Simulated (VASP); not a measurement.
# SnS2 in VASP: further runs

Runs on SnS2. Level: PBE+D3(BJ). Tasks: single point.

All numbers are computed with VASP 6.6.1; they aren't measurements. Logs are shortened: lines on timing, memory, paths and dates and some standing lists are left out, and cuts for length are marked.

### Step 1. The cell of the first run

The cell holds a slab with vacuum, 6 atoms: a = 3.665 Å, b = 3.665 Å, c = 23.437 Å, α = 90.00°, β = 90.00°, γ = 120.00°.

### Step 2. Single point, PBE+D3(BJ) (layers slid over each other, then relaxed in part)

File INCAR:

```
ALGO     = Normal         # electronic algorithm
DIPOL    = 0.5 0.5 0.383
EDIFF    = 1E-6           # SCF threshold, eV
ENCUT    = 400            # plane-wave cutoff, eV
GGA      = PE             # functional
GGA_COMPAT= F            
IDIPOL   = 3            
ISIF     = 2              # what is computed and relaxed
ISMEAR   = 0              # smearing method
IVDW     = 12             # dispersion correction
LASPH    = T              # aspherical terms in the spheres
LCHARG   = F              # write CHGCAR
LDIPOL   = T            
LREAL    = F              # projectors in reciprocal space
LWAVE    = F              # write WAVECAR
NBANDS   = 35             # bands
NELM     = 120            # most SCF steps
NELMDL   = -8           
PREC     = Accurate       # precision mode
SIGMA    = 0.05           # smearing width, eV
```

File KPOINTS:

```
k-points
0
Gamma
  9 9 1
```

File POSCAR:

```
SnS2
1.0
    3.6646491200      0.0000000000      0.0000000000
   -1.8323245600      3.1736792339      0.0000000000
    0.0000000000      0.0000000000     23.4365428190
S Sn
4 2
Direct
    0.0000000000      0.0000000000      0.1920078415
    0.6666666667      0.3333333333      0.3185323973
    0.8333333333      1.0000000000      0.4479049497
    1.5000000000      1.3333333333      0.5744288147
    0.3333333333      0.6666666667      0.2553122374
    1.1666666667      1.6666666667      0.5111243599
```

Potentials or basis: VASP PAW PBE potentials, release 64 (S, Sn_d).

Started as:

```
cat potpaw_PBE.64/S/POTCAR potpaw_PBE.64/Sn_d/POTCAR > POTCAR
mpirun -np 1 vasp_std > vasp.out
```

OUTCAR:

```text
EDIFF = 1E-6
   ENCUT = 400
   GGA = PE
   ISIF = 2
   ISMEAR = 0
   IVDW = 12
   LASPH = T
   LREAL = F
   NELM = 120
   NELMDL = -8
   PREC = Accurate
 IVDW          = 12

 ion  position               nearest neighbor table
   1  0.000  0.000  0.192-   5 2.58   5 2.58   5 2.58
   2  0.667  0.333  0.319-   5 2.58   5 2.58   5 2.58
   3  0.833  0.000  0.448-   6 2.58   6 2.58   6 2.58
   4  0.500  0.333  0.574-   6 2.58   6 2.58   6 2.58
   5  0.333  0.667  0.255-   2 2.58   2 2.58   2 2.58   1 2.58   1 2.58   1 2.58
   6  0.167  0.667  0.511-   3 2.58   3 2.58   3 2.58   4 2.58   4 2.58   4 2.58

  LATTYP: Found a hexagonal cell.
 ALAT       =     3.6646491200
 C/A-ratio  =     6.3953033569

  Lattice vectors:

 A1 = (   3.6646491200,   0.0000000000,   0.0000000000)
 A2 = (  -1.8323245600,   3.1736792339,   0.0000000000)
 A3 = (   0.0000000000,   0.0000000000,  23.4365428190)

Analysis of symmetry for initial positions (statically):
=====================================================================
 Subroutine PRICEL returns:
 Original cell was already a primitive cell.

 Routine SETGRP: Setting up the symmetry group for a
 hexagonal supercell.

 Subroutine GETGRP returns: Found  2 space group operations
 (whereof  1 operations were pure point group operations)
 out of a pool of 24 trial point group operations.

The static configuration has the point symmetry C_1 .
 The point group associated with its full space group is S_2 .

Analysis of symmetry for dynamics (positions and initial velocities):
=====================================================================
 Subroutine PRICEL returns:
 Original cell was already a primitive cell.

 Routine SETGRP: Setting up the symmetry group for a
 hexagonal supercell.

 Subroutine GETGRP returns: Found  2 space group operations
 (whereof  1 operations were pure point group operations)
 out of a pool of 24 trial point group operations.

The dynamic configuration has the point symmetry C_1 .
 The point group associated with its full space group is S_2 .

 Subroutine INISYM returns: Found  2 space group operations
 (whereof  1 operations are pure point group operations),
 and found     1 'primitive' translations

----------------------------------------------------------------------------------------

                                     Primitive cell

  volume of cell :     272.5769

  direct lattice vectors                    reciprocal lattice vectors
     3.664649120  0.000000000  0.000000000     0.272877421  0.157545852  0.000000000
    -1.832324560  3.173679234  0.000000000     0.000000000  0.315091705  0.000000000
     0.000000000  0.000000000 23.436542819     0.000000000  0.000000000  0.042668409

  length of vectors
     3.664649120  3.664649120 23.436542819     0.315091705  0.315091705  0.042668409

  position of ions in fractional coordinates (direct lattice)
     0.000000000  0.000000000  0.192007842
     0.666666667  0.333333333  0.318532397
     0.833333333  0.000000000  0.447904950
     0.500000000  0.333333333  0.574428815
     0.333333333  0.666666667  0.255312237
     0.166666667  0.666666667  0.511124360

  ion indices of the primitive-cell ions
   primitive index   ion index
                 1           1
                 2           2
                 3           3
                 4           4
                 5           5
                 6           6

----------------------------------------------------------------------------------------

 KPOINTS: k-points

Automatic generation of k-mesh.
 Grid dimensions read from file:
 generate k-points for:    9    9    1

 Generating k-lattice:

  Cartesian coordinates                     Fractional coordinates (reciprocal lattice)
     0.030319713  0.017505095  0.000000000     0.111111111  0.000000000  0.000000000
     0.000000000  0.035010189  0.000000000     0.000000000  0.111111111  0.000000000
     0.000000000  0.000000000  0.042668409     0.000000000  0.000000000  1.000000000

  Length of vectors
     0.035010189  0.035010189  0.042668409

  Shift w.r.t. Gamma in fractional coordinates (k-lattice)
     0.000000000  0.000000000  0.000000000

 Subroutine IBZKPT returns following result:
 ===========================================

 Found     41 irreducible k-points:

 Following reciprocal coordinates:
            Coordinates               Weight
  0.000000  0.000000  0.000000      1.000000
  0.111111  0.000000  0.000000      2.000000
  0.000000  0.111111  0.000000      2.000000
 -0.111111  0.111111  0.000000      2.000000
  0.222222  0.000000  0.000000      2.000000
  0.000000  0.222222  0.000000      2.000000
[... 16 lines left out ...]
  0.333333  0.111111  0.000000      2.000000
 -0.111111  0.444444  0.000000      2.000000
 [... further k-points ...]
   k-points           NKPTS =     41   k-points in BZ     NKDIM =     41   number of bands    NBANDS=     35
   number of dos      NEDOS =    301   number of ions     NIONS =      6
   total plane-waves  NPLWV =  92160
   dimension x,y,z NGX =    24 NGY =   24 NGZ =  160
   dimension x,y,z NGXF=    48 NGYF=   48 NGZF=  320
   ions per type =               4   2
   NGX,Y,Z   is equivalent  to a cutoff of  10.89, 10.89, 11.35 a.u.
   NGXF,Y,Z  is equivalent  to a cutoff of  21.78, 21.78, 22.70 a.u.
 SYSTEM =  unknown system
   PREC   = accura    normal or accurate (medium, high low for compatibility)
   ISTART =      0    job   : 0-new  1-cont  2-samecut
   ICHARG =      2    charge: 1-file 2-atom 10-const
   ISPIN  =      1    spin polarized calculation?
   LNONCOLLINEAR =      F non collinear calculations
   LSORBIT =      F    spin-orbit coupling
   LASPH  =      T    aspherical Exc in radial PAW
   ENCUT  =  400.0 eV  29.40 Ry    5.42 a.u.   5.98  5.98 38.22*2*pi/ulx,y,z
   NELM   =    120;   NELMIN=  2; NELMDL= -8     # of ELM steps
   EDIFF  = 0.1E-05   stopping-criterion for ELM
   LREAL  =      F    real-space projection
   EDIFFG = 0.1E-04   stopping-criterion for IOM
   NSW    =      0    number of steps for IOM
   IBRION =     -1    ionic relax: 0-MD 1-quasi-New 2-CG
   NFREE  =      0    steps in history (QN), initial steepest desc. (CG)
   ISIF   =      2    stress and relaxation
   ISYM   =      2    0-nonsym 1-usesym 2-fastsym
   POTIM  = 0.5000    time-step for ionic-motion
   TEBEG  =    0.0;   TEEND  =   0.0 temperature during run
   PSTRESS=    0.0 pullay stress
   NELECT =      52.0000    total number of electrons
   NUPDOWN=      -1.0000    fix difference up-down
   EMIN   =  10.00;   EMAX   =-10.00  energy-range for DOS
   EFERMI =   0.00;   METHOD = LEGACY
   ISMEAR =     0;   SIGMA  =   0.05  broadening in eV -4-tet -1-fermi 0-gaus
   EFERMI_NEDOS =   21; number of points for ismear=-14 and -15
   IALGO  =     38    algorithm
   IMIX   =      4    mixing-type and parameters
     AMIX     =   0.40;   BMIX     =  1.00
     AMIX_MAG =   1.60;   BMIX_MAG =  1.00
  volume/ion in A,a.u.               =      45.43       306.57
  Fermi-wavevector in a.u.,A,eV,Ry     =   0.942424  1.780923 12.084188  0.888163
  Thomas-Fermi vector in A             =   2.070032
   LORBIT       =      0    0 simple, 1 ext, 2 COOP (PROOUT), +10 PAW based schemes
   GGA     = PE    functional components
   LHFCALC =     F    Hartree Fock is set to
   AEXX    =    0.0000 exact exchange contribution
   IVDW    =    12    specifies the selected vdW correction
   LEPSILON=     F    determine dielectric tensor
   LRPA    =     F    only Hartree local field effects (RPA)
 non-spin polarized calculation
 Gauss-broadening in eV      SIGMA  =   0.05
  energy-cutoff  :      400.00
  volume of cell :      272.58
 maximum number of plane-waves:      4990
   NGX = 11   NGY = 11   NGZ = 77

 dipolmoment           0.000000      0.000000      0.000042 electrons x Angstroem

 number of electron      52.0000011 magnetization

 dipolmoment           0.000000      0.000000     -0.000138 electrons x Angstroem

 Free energy of the ion-electron system (eV)
  ---------------------------------------------------
  ext. energy  EPLUGINS =         0.00000000
  ---------------------------------------------------
  free energy    TOTEN  =       -26.36898983 eV

  energy without entropy =      -26.36898983  energy(sigma->0) =      -26.36898983

 E-fermi :  -0.8663     XC(G=0):  -5.2584

 val. band max:       -1.0964016420   @ k =   0.1111   0.0000   0.0000
 cond. band min:       0.3876638277   @ k =  -0.4444   0.4444   0.0000
 fundamental gap:      1.4840654697
 Fermi energy:        -0.8663298758

 k-point     1 :       0.0000    0.0000    0.0000
  band No.  band energies     occupation
      1     -21.9017      2.00000
      2     -21.9005      2.00000
      3     -21.8999      2.00000
      4     -21.8986      2.00000
      5     -21.8604      2.00000
      6     -21.8586      2.00000
[... 27 lines left out ...]
     34       4.3788      0.00000
     35       5.1766      0.00000

 k-point     2 :       0.1111    0.0000    0.0000
  band No.  band energies     occupation
      1     -21.9087      2.00000
      2     -21.9069      2.00000
      3     -21.8935      2.00000
      4     -21.8917      2.00000
      5     -21.8551      2.00000
      6     -21.8533      2.00000
[... 27 lines left out ...]
     34       4.6757      0.00000
     35       5.3901      0.00000

 k-point     3 :       0.0000    0.1111    0.0000
  band No.  band energies     occupation
      1     -21.9083      2.00000
      2     -21.9065      2.00000
      3     -21.8938      2.00000
      4     -21.8920      2.00000
      5     -21.8551      2.00000
      6     -21.8533      2.00000
[... 27 lines left out ...]
     34       4.6546      0.00000
     35       5.3924      0.00000
[... 723 lines left out ...]
 k-point    23 :       0.3333    0.1111    0.0000
  band No.  band energies     occupation
      1     -21.9592      2.00000
      2     -21.9574      2.00000
      3     -21.8760      2.00000
      4     -21.8742      2.00000
      5     -21.8632      2.00000
      6     -21.8614      2.00000
[... 27 lines left out ...]
     34       5.5122      0.00000
     35       5.9453      0.00000

 k-point    24 :      -0.1111    0.4444    0.0000
  band No.  band energies     occupation
      1     -21.9584      2.00000
      2     -21.9566      2.00000
      3     -21.8767      2.00000
      4     -21.8749      2.00000
      5     -21.8637      2.00000
      6     -21.8619      2.00000
[... 27 lines left out ...]
     34       5.6903      0.00000
     35       5.8205      0.00000

 [... further k-points ...]

------------------------ aborting loop because EDIFF is reached ----------------------------------------

 vacuum level on the upper side and lower side of the slab       (xc-potential included)        -0.192        -0.189

 Edisp (eV)   -1.64019

 E8    (eV) :    -0.6932

  FORCE on cell =-STRESS in cart. coord.  units (eV):
  Direction    XX          YY          ZZ          XY          YZ          ZX
  --------------------------------------------------------------------------------------
  -------------------------------------------------------------------------------------
  Total      -0.16566    -0.08106    -0.09544    -0.00925    -0.09461     0.08448
  in kB      -0.97372    -0.47647    -0.56098    -0.05435    -0.55613     0.49657
  external pressure =       -0.67 kB  Pullay stress =        0.00 kB

 VOLUME and BASIS-vectors are now :
 -----------------------------------------------------------------------------
  energy-cutoff  :      400.00
  volume of cell :      272.58
      direct lattice vectors                 reciprocal lattice vectors
     3.664649120  0.000000000  0.000000000     0.272877421  0.157545852  0.000000000
    -1.832324560  3.173679234  0.000000000     0.000000000  0.315091705  0.000000000
     0.000000000  0.000000000 23.436542819     0.000000000  0.000000000  0.042668409

 POSITION                                       TOTAL-FORCE (eV/Angst)
 -----------------------------------------------------------------------------------
      0.00000      0.00000      4.50000         0.005784      0.002750      0.004984
      1.83232      1.05789      7.46530        -0.082334      0.032050     -0.005534
      3.05387      0.00000     10.49734         0.082334     -0.032050      0.005534
      1.22155      1.05789     13.46263        -0.005784     -0.002750     -0.004984
     -0.00000      2.11579      5.98364         0.018855     -0.004528     -0.000333
     -0.61077      2.11579     11.97899        -0.018855      0.004528      0.000333
 -----------------------------------------------------------------------------------
    total drift:                                0.000039     -0.000018     -0.018872

  FREE ENERGIE OF THE ION-ELECTRON SYSTEM (eV)
  ---------------------------------------------------
  free  energy   TOTEN  =       -28.0091748966 eV

  energy  without entropy=      -28.0091748966  energy(sigma->0) =      -28.00917490

 vacuum level on the upper side and lower side of the slab         5.514         5.518
```

It took 11 min on 1 thread of Oxide Virtual Turin-like, shared host; peak memory 0.4 GiB.

What came out:

| Item | Value |
| --- | --- |
| Free energy | -28.0092 eV |
| Largest force | 0.089 eV/Å |
| Band gap on the k mesh | 1.48 eV (least direct gap 1.72 eV) |
| Dispersion energy per atom | -0.273 eV |

Forces on the atoms (eV/Å):
```
S    0.006  0.003  0.005
S   -0.082  0.032 -0.006
S    0.082 -0.032  0.006
S   -0.006 -0.003 -0.005
Sn   0.019 -0.005  0.000
Sn  -0.019  0.005  0.000
```

Caveat: the cell differs from its parent crystal (layers slid over each other, then relaxed in part); spin-orbit coupling is left out, which moves the levels of the heavy elements.

### Step 3. Single point, PBE+D3(BJ) (layers slid over each other, then relaxed in part)

File INCAR:

```
SYSTEM = SnS2
ALGO = Normal
DIPOL = 0.5 0.5 0.385
EDIFF = 1E-6
ENCUT = 400
GGA = PE
GGA_COMPAT = .False.
IDIPOL = 3
ISIF = 2
ISMEAR = 0
IVDW = 12
LASPH = .True.
LCHARG = .False.
LDIPOL = .True.
LREAL = .False.
LWAVE = .False.
NBANDS = 35
NELM = 120
NELMDL = -8
PREC = Accurate
SIGMA = 0.05
```

File KPOINTS:

```
k-points
0
Gamma
  9 9 1
  0 0 0
```

File POSCAR:

```
SnS2
1.0
    3.6646491200      0.0000000000      0.0000000000
   -1.8323245600      3.1736792339      0.0000000000
    0.0000000000      0.0000000000     23.4365428190
S Sn
4 2
Direct
    0.0000000000      0.0000000000      0.1920078415
    0.6666666667      0.3333333333      0.3184826010
    1.1666666667      0.6666666667      0.4507425015
    1.8333333333      1.0000000000      0.5772157719
    0.3333333333      0.6666666667      0.2552946978
    1.5000000000      1.3333333333      0.5139301356
```

Potentials or basis: VASP PAW PBE potentials, release 64 (S, Sn_d).

Started as:

```
cat potpaw_PBE.64/S/POTCAR potpaw_PBE.64/Sn_d/POTCAR > POTCAR
mpirun -np 1 vasp_std > vasp.out
```

OUTCAR:

```text
SYSTEM = SnS2
   EDIFF = 1E-6
   ENCUT = 400
   GGA = PE
   ISIF = 2
   ISMEAR = 0
   IVDW = 12
   LASPH = .True.
   LREAL = .False.
   NELM = 120
   NELMDL = -8
   PREC = Accurate
 IVDW          = 12

 ion  position               nearest neighbor table
   1  0.000  0.000  0.192-   5 2.58   5 2.58   5 2.58
   2  0.667  0.333  0.318-   5 2.58   5 2.58   5 2.58
   3  0.167  0.667  0.451-   6 2.58   6 2.58   6 2.58
   4  0.833  0.000  0.577-   6 2.58   6 2.58   6 2.58
   5  0.333  0.667  0.255-   2 2.58   2 2.58   2 2.58   1 2.58   1 2.58   1 2.58
   6  0.500  0.333  0.514-   3 2.58   3 2.58   3 2.58   4 2.58   4 2.58   4 2.58

  LATTYP: Found a hexagonal cell.
 ALAT       =     3.6646491200
 C/A-ratio  =     6.3953033569

  Lattice vectors:

 A1 = (   3.6646491200,   0.0000000000,   0.0000000000)
 A2 = (  -1.8323245600,   3.1736792339,   0.0000000000)
 A3 = (   0.0000000000,   0.0000000000,  23.4365428190)

Analysis of symmetry for initial positions (statically):
=====================================================================
 Subroutine PRICEL returns:
 Original cell was already a primitive cell.

[... 193 lines left out ...]
      2     -21.9027      2.00000
      3     -21.9027      2.00000
      4     -21.9023      2.00000
      5     -21.8623      2.00000
      6     -21.8619      2.00000
[... 901 lines left out ...]
     34       5.5924      0.00000
     35       5.8327      0.00000

 [... further k-points ...]

------------------------ aborting loop because EDIFF is reached ----------------------------------------

 vacuum level on the upper side and lower side of the slab       (xc-potential included)        -0.105        -0.107

 Edisp (eV)   -1.62930

 E8    (eV) :    -0.6886

  FORCE on cell =-STRESS in cart. coord.  units (eV):
  Direction    XX          YY          ZZ          XY          YZ          ZX
  --------------------------------------------------------------------------------------
  -------------------------------------------------------------------------------------
  Total      -0.10895    -0.14950    -0.09532     0.10440     0.07148     0.17368
  in kB      -0.64043    -0.87872    -0.56028     0.61368     0.42017     1.02090
  external pressure =       -0.69 kB  Pullay stress =        0.00 kB

 VOLUME and BASIS-vectors are now :
 -----------------------------------------------------------------------------
  energy-cutoff  :      400.00
  volume of cell :      272.58
      direct lattice vectors                 reciprocal lattice vectors
     3.664649120  0.000000000  0.000000000     0.272877421  0.157545852  0.000000000
    -1.832324560  3.173679234  0.000000000     0.000000000  0.315091705  0.000000000
     0.000000000  0.000000000 23.436542819     0.000000000  0.000000000  0.042668409

 POSITION                                       TOTAL-FORCE (eV/Angst)
 -----------------------------------------------------------------------------------
      0.00000      0.00000      4.50000        -0.009917     -0.000459      0.005018
      1.83232      1.05789      7.46413        -0.029633     -0.034841     -0.005376
     -0.61077      2.11579     10.56385         0.029633      0.034841      0.005376
      3.05387      0.00000     13.52794         0.009917      0.000459     -0.005018
     -0.00000      2.11579      5.98323         0.001232      0.006689     -0.000516
      1.22155      1.05789     12.04475        -0.001232     -0.006689      0.000516
 -----------------------------------------------------------------------------------
    total drift:                                0.000005      0.000007      0.021275

  FREE ENERGIE OF THE ION-ELECTRON SYSTEM (eV)
  ---------------------------------------------------
  free  energy   TOTEN  =       -28.0006483385 eV

  energy  without entropy=      -28.0006483385  energy(sigma->0) =      -28.00064834

 vacuum level on the upper side and lower side of the slab         5.553         5.550
```

stdout:

```text
POSCAR found type information on POSCAR S Sn
 POSCAR found :  2 types and       6 ions
 scaLAPACK will be used
 LDA part: xc-table for (Slater+PW92), standard interpolation
 POSCAR, INCAR and KPOINTS ok, starting setup
 FFT: planning ... GRIDC
 FFT: planning ... GRID_SOFT
 FFT: planning ... GRID
 WAVECAR not read
 entering main loop
```

Wall time 12 min (1 thread of Oxide Virtual Turin-like, shared host); peak memory 0.39 GiB.

Results:

| Item | Value |
| --- | --- |
| Free energy | -28.0006 eV |
| Largest force | 0.046 eV/Å |
| Band gap on the k mesh | 1.43 eV (least direct gap 1.62 eV) |
| Dispersion energy per atom | -0.272 eV |

Forces on the atoms (eV/Å):
```
S   -0.010  0.000  0.005
S   -0.030 -0.035 -0.005
S    0.030  0.035  0.005
S    0.010  0.000 -0.005
Sn   0.001  0.007 -0.001
Sn  -0.001 -0.007  0.001
```

Caveat: the cell differs from its parent crystal (layers slid over each other, then relaxed in part); spin-orbit coupling is left out, which moves the levels of the heavy elements.
